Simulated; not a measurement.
The system is ScCd.

```
CELL_PARAMETERS angstrom
3.52626 0.00000 0.00000
0.00000 3.52626 0.00000
0.00000 0.00000 3.52626
ATOMIC_POSITIONS crystal
Cd 0.00000 0.00000 0.00000
Sc 0.50000 0.50000 0.50000
```

The cell comes from a database or a generator and needn't be the stable form of this composition.

* Program: an electronic-structure code
* Task: relaxation of cell and atoms
* Functional: PBE
* Dispersion: D3(BJ)-ATM
* Potentials or basis: built-in PAW
* Cutoff: 420 eV (not typed: the program's choice for these potentials)
* k mesh: 8 × 8 × 8
* Occupations: fermi-dirac, width 0.05 eV
* Spin: no spin polarisation

At the start: volume 21.92 Å³/atom.

Question: How do energy, volume and symmetry change on relaxing?

Answer: It ends after 4 steps and the volume is 21.37 Å³/atom (-2.5 %); space group Pm-3m (No. 221, to 0.05 Å).

Step by step:
```tsv
step	energy change (eV)	largest force (eV/Å)	volume (Å³)
1	0.0000	0.0000	43.85
2	-0.0049	0.0000	42.11
3	-0.0068	0.0000	42.75
4	-0.0065	0.0000	42.75
```

Final structure:
```
CELL_PARAMETERS angstrom
3.49656 0.00000 0.00000
0.00000 3.49656 0.00000
0.00000 0.00000 3.49656
ATOMIC_POSITIONS crystal
Cd 0.00000 0.00000 0.00000
Sc 0.50000 0.50000 0.50000
```

Caveat: the plane-wave basis is chosen anew once the cell has moved, so the energies of steps on either side of that aren't comparable; pairwise dispersion overbinds metals, which lowers pressure and volume.

Time and hardware: the run behind this (2 atoms in its input) took 3.8 s on 2 threads of Arm Neoverse V2, with a peak memory of 0.34 GiB. Command: `dft run input.yaml --threads 2 --pin off --max-ram 5632MiB --backend cpu --events-out ev --progress --plain --runs-dir out`. The host was shared, and the program was a development build.
